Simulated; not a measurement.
H4C: comparing deformations

Method: DFT PBE+D3(BJ), scalar-relativistic, plane waves, PAW. The runs took a 420 eV cutoff, a Γ-centred 6×6×6 mesh and Gaussian smearing (0.05 eV). No spin polarisation. Energies are free energies at this smearing, counted from the undisturbed cell; pressure is positive in compression.

Zero of the scan (as given, not relaxed at this level; it stands at 0.5 GPa, and it needn't be the usual structure):

```
H C
1.0
    -2.47892    2.47892    2.47892
     2.47892   -2.47892    2.47892
     2.47892    2.47892   -2.47892
H C
4 1
Direct
  0.00000 0.00000 0.74631
  0.74631 0.00000 0.00000
  0.00000 0.74631 0.00000
  0.25369 0.25369 0.25369
  0.00000 0.00000 0.00000
```

The cell is strained by ε times a Voigt pattern (xx, yy, zz, yz, xz, xy; engineering shear) with fractional coordinates fixed. τ = (1/V0) dE/dε comes from the stress tensor. Of each scan, only the three points used here are listed.

```
           pattern        ε  τ (GPa)
(0, 1, 0, 0, 0, 0)  -0.0150    -1.56
(0, 1, 0, 0, 0, 0)   0.0000    -0.50
(0, 1, 0, 0, 0, 0)   0.0150     0.54
(1, 1, 0, 0, 0, 0)  -0.0150    -4.25
(1, 1, 0, 0, 0, 0)   0.0000    -1.00
(1, 1, 0, 0, 0, 0)   0.0150     2.09
(0, 0, 1, 0, 0, 0)  -0.0150    -1.56
(0, 0, 1, 0, 0, 0)   0.0000    -0.50
(0, 0, 1, 0, 0, 0)   0.0150     0.54
```

**Question.** Which constants do the scans give, and which deformation costs least for the same size of strain tensor?

**Answer.** The slope dτ/dε at zero (parabola through three points) is pᵀCp: (0, 1, 0, 0, 0, 0) gives C11 = 70 GPa; (1, 1, 0, 0, 0, 0) gives 2(C11 + C12) = 211 GPa; (0, 0, 1, 0, 0, 0) gives C11 = 70 GPa. The size of the strain tensor, ε:ε, is ε² times 1.0, 2.0, 1.0. Per unit of it the stiffnesses are 70, 106, 70 GPa, so (0, 0, 1, 0, 0, 0) is the softest of these, level with (0, 1, 0, 0, 0, 0) (alike by symmetry): at ε:ε = (1 %)² the quadratic term costs 0.27 meV/atom against 0.40 for the stiffest. These are clamped-ion values.

**Question.** What else follows for this cubic crystal?

**Answer.** From the unrounded slopes C11 = 70.1 and C12 = 35.6 GPa, so B = (C11 + 2 C12)/3 = 47 GPa and the Poisson ratio for a pull along a cube edge is C12/(C11 + C12) = 0.34.

Forces appear on the atoms along this scan, and letting them relax would lower the energy and soften the response.

Timing: 34 of the runs behind this (PBE+D3(BJ) single point; inputs of 5 atoms) took 1 to 2.3 s of wall time each (median 1.6 s), on one thread (processor not recorded). Launch command: `dft run input.yaml --threads 1 --pin off --max-ram 1228MiB --backend cpu --events-out ev --progress --plain --runs-dir out`. The program was a development build.
